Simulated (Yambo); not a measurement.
# Pd (Fm-3m) in Yambo: further runs

The runs below take Pd through optical spectrum, with PBE.

Program: Yambo 5.3.0. These are calculated values, not measurements. Logs are shortened: lines on timing, memory, paths and dates and some standing lists are left out, and cuts for length are marked.

## (1) Starting point

It takes space group Fm-3m (No. 225, cubic). Conventional cell: a = 3.893 Å, b = 3.893 Å, c = 3.893 Å, α = 90.00°, β = 90.00°, γ = 90.00°. Around Pd (site symmetry m-3m) lie 12 Pd at 2.75 Å.

## (2) Optical spectrum, PBE

The input, optics1.in:

```
optics
chi
Chimod= "HARTREE"
% BndsRnXd
 1 | 24 |
%
NGsBlkXd= 4 Ry
% LongDrXd
 0 | 0 | 1 |
%
% QpntsRXd
 1 | 1 |
%
% EnRngeXd
 0 | 15 | eV
%
% DmRngeXd
 0.1 | 0.1 | eV
%
ETStpsXd= 150
```

The input, scf.in:

```
&CONTROL
  calculation = 'scf'
  prefix = 'pwscf'
  outdir = './tmp'
  pseudo_dir = './pseudo'
/
&SYSTEM
  ibrav = 0
  nat = 1
  ntyp = 1
  ecutwfc = 82
  nbnd = 15
  occupations = 'smearing'
  smearing = 'fd'
  degauss = 0.00367493
  force_symmorphic = .true.
/
&ELECTRONS
  conv_thr = 2d-10
  electron_maxstep = 120
  mixing_beta = 0.5
/
ATOMIC_SPECIES
Pd   106.4200 Pd.upf
CELL_PARAMETERS angstrom
   0.0000000000    1.9465000000    1.9465000000
   1.9465000000    0.0000000000    1.9465000000
   1.9465000000    1.9465000000    0.0000000000
ATOMIC_POSITIONS angstrom
Pd     0.0000000000    0.0000000000    0.0000000000
K_POINTS automatic
20 20 20 0 0 0
```

The input, nscf.in:

```
&CONTROL
  calculation = 'nscf'
  prefix = 'pwscf'
  outdir = './tmp'
  pseudo_dir = './pseudo'
/
&SYSTEM
  ibrav = 0
  nat = 1
  ntyp = 1
  ecutwfc = 82
  nbnd = 39
  occupations = 'smearing'
  smearing = 'fd'
  degauss = 0.00367493
  force_symmorphic = .true.
/
&ELECTRONS
  conv_thr = 1d-08
  diago_full_acc = .true.
  diago_thr_init = 1d-06
/
ATOMIC_SPECIES
Pd   106.4200 Pd.upf
CELL_PARAMETERS angstrom
   0.0000000000    1.9465000000    1.9465000000
   1.9465000000    0.0000000000    1.9465000000
   1.9465000000    1.9465000000    0.0000000000
ATOMIC_POSITIONS angstrom
Pd     0.0000000000    0.0000000000    0.0000000000
K_POINTS automatic
20 20 20 0 0 0
```

Potentials or basis: PseudoDojo 0.4.1 SR PBE standard.

Launch:

```bash
OMP_NUM_THREADS=1 pw.x -in scf.in > scf.out
OMP_NUM_THREADS=1 pw.x -in nscf.in > nscf.out
cd tmp/pwscf.save; p2y; mv SAVE ../..; cd ../..
OMP_NUM_THREADS=1 yambo
OMP_NUM_THREADS=1 yambo -F optics1.in -J optics1 -C optics1_out
```

Yambo's report:

```text
[... sections 02.01 to 02.04 as in the set-up run ...]

  [02.05] Energies & Occupations
  ==============================

  [X] === General ===
  [X] Electronic Temperature                        :  0.258606E-1   300.100    [eV K]
  [X] Bosonic    Temperature                        :  0.258606E-1   300.100    [eV K]
  [X] Finite Temperature mode                       : yes
  [X] El. density                                   :  0.12203E+25 [cm-3]
  [X] Fermi Level                                   :  19.79016 [eV]

  [X] === Gaps and Widths ===
  [X] Conduction Band Min                           :  19.79016 [eV]
  [X] Valence Band Max                              :  19.79016 [eV]
  [X] Filled Bands                                  :   6
  [X] Metallic Bands                                :   7  10
  [X] Empty Bands                                   :   11   39

  [X] === Metallic Characters ===
  [X] N of el / N of met el                         :  18.00000   6.08472
  [X] Average metallic occ.                         :  0.380295

  [WARNING] [X] Metallic system

 [03] Transferred momenta grid and indexing
 ==========================================

 IBZ Q-points                                      :  256
 BZ  Q-points                                      :   8000

 K/Q-points units:
 rlu = crystal or reduced units; cc = cartesian coordinates; iku = interal k-units

 Q [  1]        [rlu]:  0.000000  0.000000  0.000000
 Q [  2]        [rlu]: -0.49751E-18 -0.49751E-18  0.50000E-01
 Q [  3]        [rlu]: -0.99502E-18 -0.99502E-18  0.10000
 Q [  4]        [rlu]: -0.98696E-18 -0.98696E-18  0.15000
 Q [  5]        [rlu]:  0.27522E-17  0.27522E-17  0.20000
 Q [  6]        [rlu]: -0.62202E-18 -0.62202E-18  0.25000
[... 42 lines left out ...]
 Q [ 49]        [rlu]:  0.70342E-17  0.15000      0.20000
 Q [ 50]        [rlu]:  0.35728E-17  0.15000      0.25000

 Remaining 206 points informations can be written running with -fatlog

 [WARNING] [Xd] User bands 1-24 break level degeneracy

 [04] Dipoles
 ============

  [04.01] Setup: observables and procedures
  =========================================

  [WF-Oscillators/G space/Transverse up loader] Normalization (few states)  min/max  :  0.42915E-16   1.0000

  [WR./optics1//ndb.dipoles]------------------------------------------------------
   Brillouin Zone Q/K grids (IBZ/BZ)                :    256   8000    256   8000
   RL vectors                                       :  1807 [WF]
   Fragmentation                                    : yes
   Electronic Temperature                           :  300.1000 [K]
   Bosonic    Temperature                           :  300.1000 [K]
   DIP band range                                   :   1  24
   DIP band range limits                            :  10   7
   DIP e/h energy range                             : -1.000000 -1.000000 [eV]
   RL vectors in the sum                            :  1807
   [r,Vnl] included                                 : yes
   Bands ordered                                    : yes
   Direct v evaluation                              : no
   Approach used                                    : G-space v
   Dipoles computed                                 : R V P [G-space]
   Wavefunctions                                    : Perdew, Burke & Ernzerhof(X)+Perdew, Burke & Ernzerhof(C)

  [WARNING] [r,Vnl^pseudo] included in position and velocity dipoles.

  [WARNING] In case H contains other non local terms, these are neglected

 [05] Optics
 ===========

 [X-CG] R(p) Tot o/o(of R):    32571  1171242      100

 [WARNING] The system is a metal but Drude term not included.
```

Wall time 2.7 min (1 thread of Arm Neoverse V1, shared host); peak memory 0.92 GiB.

Results:

| Item | Value |
| --- | --- |
| Band gap on the k mesh, mean-field level | none (metal or under the smearing width) |

Dielectric function (along the field direction of the input):
```
energy (eV)  real part  imaginary part
       0.30      79.08           71.87
       0.60      42.99           57.39
       1.01      10.82           54.56
       1.41      -3.33           28.79
       1.71      -6.06           23.51
       2.11      -5.41           17.45
       2.52      -5.13           12.83
       2.92      -2.47            8.28
       3.22      -3.98            7.75
       3.62      -2.56            5.83
       4.03      -0.45            5.91
       4.43      -2.00            4.21
       4.73       0.19            3.55
       5.13      -0.38            4.99
       5.54      -1.30            3.55
       5.94       0.23            2.74
       6.24      -0.46            3.35
       6.64      -0.01            2.10
       7.05       0.18            1.93
       7.45       0.71            1.50
       7.75       1.22            1.50
       8.15       1.18            1.81
       8.56       1.55            1.52
       8.96       2.15            2.00
       9.26       1.77            2.04
       9.66       1.35            2.04
      10.07       1.65            2.01
      10.47       1.74            1.92
      10.77       1.58            2.36
      11.17       1.72            1.86
      11.58       1.39            2.49
      11.98       1.74            1.96
      12.28       1.51            2.21
      12.68       1.59            1.96
      13.09       1.49            2.38
      13.49       1.31            2.12
      13.79       1.38            2.17
      14.19       1.53            2.33
      14.60       1.26            2.25
      15.00       1.33            1.90
```

Caveat: the intraband (Drude) term of the metal is left out; these spectra lack excitons.

## (3) Optical spectrum, PBE

The input, optics2.in:

```
optics
chi
tddft
Chimod= "ALDA"
% BndsRnXd
 1 | 24 |
%
NGsBlkXd= 2 Ry
% LongDrXd
 0 | 0 | 1 |
%
% QpntsRXd
 1 | 1 |
%
% EnRngeXd
 0 | 30 | eV
%
% DmRngeXd
 0.05 | 0.05 | eV
%
ETStpsXd= 300
FxcGRLc= 2 Ry
VXCRLvcs= 2 Ry
```

scf.in is that of step 2.

nscf.in is that of step 2.

Potentials or basis: PseudoDojo 0.4.1 SR PBE standard.

Launch:

```bash
OMP_NUM_THREADS=1 pw.x -in scf.in > scf.out
OMP_NUM_THREADS=1 pw.x -in nscf.in > nscf.out
cd tmp/pwscf.save; p2y; mv SAVE ../..; cd ../..
OMP_NUM_THREADS=1 yambo
OMP_NUM_THREADS=1 yambo -F optics2.in -J optics2 -C optics2_out
```

Yambo's report:

```text
[... sections 02.01 to 02.04 as in the set-up run ...]

  [02.05] Energies & Occupations
  ==============================

  [X] === General ===
  [X] Electronic Temperature                        :  0.258606E-1   300.100    [eV K]
  [X] Bosonic    Temperature                        :  0.258606E-1   300.100    [eV K]
  [X] Finite Temperature mode                       : yes
  [X] El. density                                   :  0.12203E+25 [cm-3]
  [X] Fermi Level                                   :  19.79016 [eV]

  [X] === Gaps and Widths ===
  [X] Conduction Band Min                           :  19.79016 [eV]
  [X] Valence Band Max                              :  19.79016 [eV]
  [X] Filled Bands                                  :   6
  [X] Metallic Bands                                :   7  10
  [X] Empty Bands                                   :   11   39

  [X] === Metallic Characters ===
  [X] N of el / N of met el                         :  18.00000   6.08472
  [X] Average metallic occ.                         :  0.380295

  [WARNING] [X] Metallic system

 [03] Transferred momenta grid and indexing
[... 70 lines left out ...]

  [WR./optics2//ndb.dipoles]------------------------------------------------------
   Brillouin Zone Q/K grids (IBZ/BZ)                :    256   8000    256   8000
   RL vectors                                       :  1807 [WF]
   Fragmentation                                    : yes
   Electronic Temperature                           :  300.1000 [K]
   Bosonic    Temperature                           :  300.1000 [K]
   DIP band range                                   :   1  24
   DIP band range limits                            :  10   7
   DIP e/h energy range                             : -1.000000 -1.000000 [eV]
   RL vectors in the sum                            :  1807
   [r,Vnl] included                                 : yes
   Bands ordered                                    : yes
   Direct v evaluation                              : no
   Approach used                                    : G-space v
   Dipoles computed                                 : R V P [G-space]
   Wavefunctions                                    : Perdew, Burke & Ernzerhof(X)+Perdew, Burke & Ernzerhof(C)

  [WARNING] [r,Vnl^pseudo] included in position and velocity dipoles.

  [WARNING] In case H contains other non local terms, these are neglected

 [05] Optics
 ===========

 [xc] Functional : Perdew, Burke & Ernzerhof(X)+Perdew, Burke & Ernzerhof(C)
 [xc] LIBXC used to calculate xc functional
  PP Number of Atomic Species                      :  1
  NLCC RL compoments                               :   9841
 [X-CG] R(p) Tot o/o(of R):    32571  1171242      100

 [WARNING] The system is a metal but Drude term not included.
```

o-optics2.eel_q1_inv_alda_dyson:

```text
# Electron Energy Loss @ Q(1):   0.00000000      0.00000000      1.00000000    [q->0 direction]
#
# [ X ] Hartree size                              :   9
# [GEN] GF Energies                               : Perdew, Burke & Ernzerhof(X)+Perdew, Burke & Ernzerhof(C)
# [GEN] Green`s Function                          : Retarded
#
# [GEN] Gauge                                     : Length
# [GEN] [r,Vnl] included                          : yes
#
#    E[1] [eV]          Im(eel)            Re(eel)            Im(eel_o)          Re(eel_o)
#
        0.000000           0.10323E-10       -0.007362           0.17044E-19       -0.007350
        0.100334           0.001298          -0.008665           0.001294          -0.008648
        0.200669           0.002544          -0.006851           0.002536          -0.006840
        0.301003           0.005704          -0.005649           0.005688          -0.005644
        0.401338           0.011543          -0.004188           0.011524          -0.004199
        0.501672           0.013461          -0.010156           0.013407          -0.010171
[... 292 lines left out ...]
        29.89967           0.607401          -0.475822           0.584983          -0.378874
        30.00000           0.611483          -0.351078           0.595445          -0.252093
#
```

Run time: 2.7 min. Hardware: 1 thread of Arm Neoverse V1, shared host; peak memory 0.92 GiB.

Results:

```yaml
Band_gap_on_the_k_mesh_mean-field_level: none (metal or under the smearing width)
Peak_of_the_energy-loss_function: 25.3 eV
```

Dielectric function (along the field direction of the input):
```
energy (eV)  real part  imaginary part
       0.30      87.66           88.51
       1.30      -4.51           36.53
       2.31      -5.46           10.89
       3.31      -4.39            6.80
       4.41      -2.29            3.67
       5.42      -1.35            3.96
       6.42      -1.01            1.88
       7.53       0.74            1.43
       8.53       1.69            1.55
       9.53       1.61            3.21
      10.64       2.30            1.93
      11.64       1.23            2.18
      12.64       1.59            1.85
      13.75       1.44            2.22
      14.75       0.97            2.31
      15.75       0.90            2.04
      16.86       0.92            1.99
      17.86       1.21            1.37
      18.86       1.47            1.74
      19.97       1.13            2.96
```

Energy-loss function:
```tsv
energy (eV)	loss
0.0	0.000
1.3	0.027
2.6	0.072
3.9	0.154
5.2	0.190
6.5	0.548
7.8	0.338
9.1	0.244
10.4	0.266
11.7	0.331
13.0	0.259
14.3	0.323
15.7	0.382
17.0	0.388
18.3	0.303
19.6	0.249
20.9	0.332
22.2	0.425
23.5	0.648
24.8	0.749
26.1	0.910
27.4	0.907
28.7	0.661
30.0	0.611
```

Caveat: the LDA kernel is used on GGA states, which is inconsistent by a few percent; the intraband (Drude) term of the metal is left out; these spectra lack excitons.

## (4) Optical spectrum, PBE

The input, optics3.in:

```
optics
chi
Chimod= "IP"
% BndsRnXd
 1 | 24 |
%
% LongDrXd
 0 | 0 | 1 |
%
% QpntsRXd
 1 | 1 |
%
% EnRngeXd
 0 | 15 | eV
%
% DmRngeXd
 0.3 | 0.3 | eV
%
ETStpsXd= 150
```

scf.in is that of step 3.

nscf.in is that of step 3.

Potentials or basis: PseudoDojo 0.4.1 SR PBE standard.

Launch:

```bash
OMP_NUM_THREADS=1 pw.x -in scf.in > scf.out
OMP_NUM_THREADS=1 pw.x -in nscf.in > nscf.out
cd tmp/pwscf.save; p2y; mv SAVE ../..; cd ../..
OMP_NUM_THREADS=1 yambo
OMP_NUM_THREADS=1 yambo -F optics3.in -J optics3 -C optics3_out
```

Yambo's report:

```text
[... sections 02.01 to 02.04 as in the set-up run ...]

  [02.05] Energies & Occupations
  ==============================

  [X] === General ===
  [X] Electronic Temperature                        :  0.258606E-1   300.100    [eV K]
  [X] Bosonic    Temperature                        :  0.258606E-1   300.100    [eV K]
  [X] Finite Temperature mode                       : yes
  [X] El. density                                   :  0.12203E+25 [cm-3]
  [X] Fermi Level                                   :  19.79016 [eV]

  [X] === Gaps and Widths ===
  [X] Conduction Band Min                           :  19.79016 [eV]
  [X] Valence Band Max                              :  19.79016 [eV]
  [X] Filled Bands                                  :   6
  [X] Metallic Bands                                :   7  10
  [X] Empty Bands                                   :   11   39

  [X] === Metallic Characters ===
  [X] N of el / N of met el                         :  18.00000   6.08472
  [X] Average metallic occ.                         :  0.380295

  [WARNING] [X] Metallic system

 [03] Transferred momenta grid and indexing
 ==========================================

 IBZ Q-points                                      :  256
 BZ  Q-points                                      :   8000

 K/Q-points units:
 rlu = crystal or reduced units; cc = cartesian coordinates; iku = interal k-units

 Q [  1]        [rlu]:  0.000000  0.000000  0.000000
 Q [  2]        [rlu]: -0.49751E-18 -0.49751E-18  0.50000E-01
 Q [  3]        [rlu]: -0.99502E-18 -0.99502E-18  0.10000
 Q [  4]        [rlu]: -0.98696E-18 -0.98696E-18  0.15000
 Q [  5]        [rlu]:  0.27522E-17  0.27522E-17  0.20000
 Q [  6]        [rlu]: -0.62202E-18 -0.62202E-18  0.25000
[... 42 lines left out ...]
 Q [ 49]        [rlu]:  0.70342E-17  0.15000      0.20000
 Q [ 50]        [rlu]:  0.35728E-17  0.15000      0.25000

 Remaining 206 points informations can be written running with -fatlog

 [WARNING] [Xd] User bands 1-24 break level degeneracy

 [04] Dipoles
 ============

  [04.01] Setup: observables and procedures
  =========================================

  [WF-Oscillators/G space/Transverse up loader] Normalization (few states)  min/max  :  0.42915E-16   1.0000

  [WR./optics3//ndb.dipoles]------------------------------------------------------
   Brillouin Zone Q/K grids (IBZ/BZ)                :    256   8000    256   8000
   RL vectors                                       :  1807 [WF]
   Fragmentation                                    : yes
   Electronic Temperature                           :  300.1000 [K]
   Bosonic    Temperature                           :  300.1000 [K]
   DIP band range                                   :   1  24
   DIP band range limits                            :  10   7
   DIP e/h energy range                             : -1.000000 -1.000000 [eV]
   RL vectors in the sum                            :  1807
   [r,Vnl] included                                 : yes
   Bands ordered                                    : yes
   Direct v evaluation                              : no
   Approach used                                    : G-space v
   Dipoles computed                                 : R V P [G-space]
   Wavefunctions                                    : Perdew, Burke & Ernzerhof(X)+Perdew, Burke & Ernzerhof(C)

  [WARNING] [r,Vnl^pseudo] included in position and velocity dipoles.

  [WARNING] In case H contains other non local terms, these are neglected

 [05] Optics
 ===========

 [X-CG] R(p) Tot o/o(of R):    32571  1171242      100

 [WARNING] The system is a metal but Drude term not included.
```

Wall time 2.5 min (1 thread of Arm Neoverse V1, shared host); peak memory 0.39 GiB.

Results:

| Property | Result |
| --- | --- |
| Band gap on the k mesh, mean-field level | none (metal or under the smearing width) |

Dielectric function (along the field direction of the input):
| energy (eV) | real part | imaginary part |
| --- | --- | --- |
| 0.30 | 61.05 | 34.47 |
| 0.60 | 35.55 | 42.50 |
| 1.01 | 13.51 | 39.30 |
| 1.41 | 1.98 | 28.43 |
| 1.71 | -0.96 | 22.51 |
| 2.11 | -2.70 | 16.76 |
| 2.52 | -2.90 | 12.38 |
| 2.92 | -2.15 | 9.50 |
| 3.22 | -2.10 | 8.15 |
| 3.62 | -1.29 | 6.42 |
| 4.03 | -0.60 | 5.98 |
| 4.43 | -0.85 | 4.92 |
| 4.73 | -0.13 | 4.40 |
| 5.13 | -0.16 | 4.50 |
| 5.54 | -0.45 | 3.68 |
| 5.94 | 0.08 | 3.09 |
| 6.24 | 0.04 | 2.99 |
| 6.64 | 0.25 | 2.36 |
| 7.05 | 0.58 | 2.06 |
| 7.45 | 0.93 | 1.79 |
| 7.75 | 1.25 | 1.74 |
| 8.15 | 1.44 | 1.79 |
| 8.56 | 1.70 | 1.70 |
| 8.96 | 1.98 | 1.91 |
| 9.26 | 1.97 | 2.06 |
| 9.66 | 1.83 | 2.14 |
| 10.07 | 1.82 | 2.09 |
| 10.47 | 1.89 | 2.06 |
| 10.77 | 1.88 | 2.13 |
| 11.17 | 1.94 | 2.06 |
| 11.58 | 1.88 | 2.24 |
| 11.98 | 1.90 | 2.16 |
| 12.28 | 1.87 | 2.22 |
| 12.68 | 1.88 | 2.22 |
| 13.09 | 1.83 | 2.36 |
| 13.49 | 1.70 | 2.35 |
| 13.79 | 1.68 | 2.33 |
| 14.19 | 1.62 | 2.41 |
| 14.60 | 1.46 | 2.37 |
| 15.00 | 1.47 | 2.27 |

Caveat: the intraband (Drude) term of the metal is left out; independent-particle spectra lack excitons.

## (5) The runs side by side

```tsv
broadening	kernel	top of the energy range	energy points	cutoff of the response matrix	gap on the mesh (eV)
0.1 eV	Hartree (RPA with local fields)	15 eV	150	4 Ry	none
0.05 eV	adiabatic LDA	30 eV	300	2 Ry	none
0.3 eV	none (independent particles)	15 eV	150	-	none
```

Alike in all rows: task optical spectrum; level PBE; potentials or basis PseudoDojo 0.4.1 SR PBE standard; no spin polarisation; cell as given; k mesh 20 × 20 × 20; cutoff (eV) 1116; smearing fermi-dirac 0.05 eV.

Every run on the cell as given and a fine mesh finds a metal.

Caveats: the intraband (Drude) term of the metal is left out; these spectra lack excitons (some runs); the LDA kernel is used on GGA states, which is inconsistent by a few percent (some runs); independent-particle spectra lack excitons (some runs).

Absolute energies hang on the potentials; compare differences alone.
